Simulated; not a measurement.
CdAu3, DFT, LDA, all-electron LAPW, scalar-relativistic, run on 1 thread of Intel(R) Xeon(R) 6975P-C (Granite Rapids) on a shared host.

The cell comes from COD entry 1510485, which wasn't checked; take it as a given geometry. The listed cell was then made from it by scaling, straining or moving an atom.

Command: `dft run input.yaml --threads 1 --pin off --max-ram 4096MiB --backend cpu --events-out ev --progress --plain --runs-dir out`

```yaml
crystal:
  lattice:
    - [4.111, -0.020555, -0.020555]
    - [-0.020555, 4.111, -0.020555]
    - [-0.020665, -0.020665, 4.133]
  atoms:
    - { symbol: Cd, position: [0.0, 0.0, 0.0] }
    - { symbol: Au, position: [0.0, 0.5, 0.5] }
    - { symbol: Au, position: [0.5, 0.0, 0.5] }
    - { symbol: Au, position: [0.5, 0.5, 0.0] }
kpoints:
  mp_grid: { grid: [9, 9, 9] }
  band_path:
    path:
      - [0.0, 0.0, 0.0]
      - [-0.5, 0.5, 0.0]
      - [-0.5, 0.5, 0.5]
      - [0.0, 0.0, 0.5]
      - [0.0, 0.0, 0.0]
      - [-0.5, 0.0, 0.5]
      - [0.0, 0.0, 0.0]
      - [-0.5, 0.0, 0.0]
    npoints: 5
scf:
  occupations: { method: fermi_dirac, width: 0.05 }
hamiltonian:
  xc: lda
  pseudopotentials: { kind: all_electron, lapw: { basis_error: 0.0005 } }
output:
  forces: true
  stress: true
  eigenvalues: true
```

(1) How large is the problem that the program sets up?

(2) About how long does it take, and how much memory does it use?

Results:

(1) 205 irreducible k-points, 703 plane waves at Γ, 90 bands.

(2) 3.5 min of wall time for 8 SCF iterations, with a peak of 2.7 GiB. Times on shared machines scatter by tens of per cent.
